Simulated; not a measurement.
Molecular dynamics on a 1×1×1 supercell (4 atoms) of HgBr (I4/mmm), relaxed with r2SCAN+rVV10. Forces come from PBEsol: a Langevin thermostat at fixed volume, 800 K, steps of 3 fs. Computed, non-magnetic; the trajectory is short and the cell small, so nothing here is a converged average.

```yaml
crystal:
  lattice:
    - [-2.3028695417, 2.3028695417, 5.630453223]
    - [2.3028695417, -2.3028695417, 5.630453223]
    - [2.3028695417, 2.3028695417, -5.630453223]
  atoms:
    - { symbol: Hg, position: [0.114459408, 0.114459408, 0.0] }
    - { symbol: Hg, position: [0.885540592, 0.885540592, 0.0] }
    - { symbol: Br, position: [0.3440044755, 0.3440044755, 0.0] }
    - { symbol: Br, position: [0.6559955245, 0.6559955245, 0.0] }
kpoints:
  mp_grid: { grid: [4, 4, 4] }
hamiltonian:
  xc: pbesol
scf:
  occupations: { method: fermi_dirac, width: 0.069 }
md:
  ensemble: nvt_langevin
  temperature: 800
  timestep: 3.0
  n_steps: 40
  initial_velocities: maxwell_boltzmann
  seed: 2252
```

Run as `dft run input.yaml --threads 4 --pin off --max-ram 3686MiB --backend cpu --events-out ev --progress --plain --runs-dir out`. Wall time 68 s on 4 threads of Arm Neoverse V2, on a shared host, load about 0.4 per core; peak host memory 0.55 GiB.

```csv
step,t (fs),T (K),free energy F from step 0 (meV/atom),kinetic energy (meV/atom),largest force (eV/Å)
0,0,600,0.0,77.6,0.15
1,3,697,0.2,90.0,0.18
2,6,724,0.9,93.6,0.20
3,9,646,2.3,83.6,0.24
4,12,710,4.3,91.8,0.29
5,15,707,6.8,91.4,0.42
6,18,704,10.0,91.0,0.59
7,21,714,14.2,92.3,0.77
8,24,902,19.7,116.6,0.96
9,27,976,26.7,126.1,1.18
10,30,995,34.6,128.7,1.39
11,33,964,42.9,124.6,1.57
12,36,823,51.1,106.4,1.72
13,39,915,58.6,118.2,1.82
14,42,1040,66.4,134.4,1.93
15,45,1106,75.0,142.9,2.05
16,48,1025,83.1,132.5,2.16
17,51,918,89.8,118.6,2.22
18,54,833,95.5,107.7,2.24
19,57,859,100.3,111.0,2.23
20,60,945,104.6,122.2,2.22
21,63,1166,106.9,150.7,2.11
22,66,1003,107.8,129.6,1.94
23,69,943,109.0,121.9,1.79
24,72,1109,109.8,143.3,1.62
25,75,1110,110.7,143.4,1.44
26,78,1096,111.9,141.7,1.28
27,81,927,113.8,119.9,1.13
28,84,950,116.8,122.8,1.00
29,87,1004,122.0,129.8,1.04
30,90,895,128.5,115.7,1.07
31,93,1090,135.5,140.8,1.11
32,96,1173,142.9,151.6,1.15
33,99,1218,150.6,157.5,1.19
34,102,1291,158.3,166.8,1.23
35,105,1180,165.8,152.6,1.27
36,108,1075,172.6,139.0,1.30
37,111,1073,178.7,138.8,1.37
38,114,961,184.8,124.3,1.43
39,117,1124,190.1,145.3,1.48
40,120,1031,194.0,133.2,1.51
```

The temperature goes from 600 K to 1031 K in 120 fs. The first value is 3/4 of the setting, since velocities are drawn without the motion of the centre of mass and T is counted over all atoms. By the last step the atoms have moved 0.40 Å in the root mean square, the drift of the whole cell taken out, 0.55 Å at most.

Positions (Å) and forces (eV/Å) at step 40:
```
Hg   0.171   0.073   1.376    -0.491  -0.701  -0.353
Hg   0.168  -0.027   9.867    -0.084  -0.246   0.679
Br   0.037  -0.273   4.317     0.077  -0.024  -1.377
Br   0.045  -0.753   7.278     0.498   0.970   1.050
```
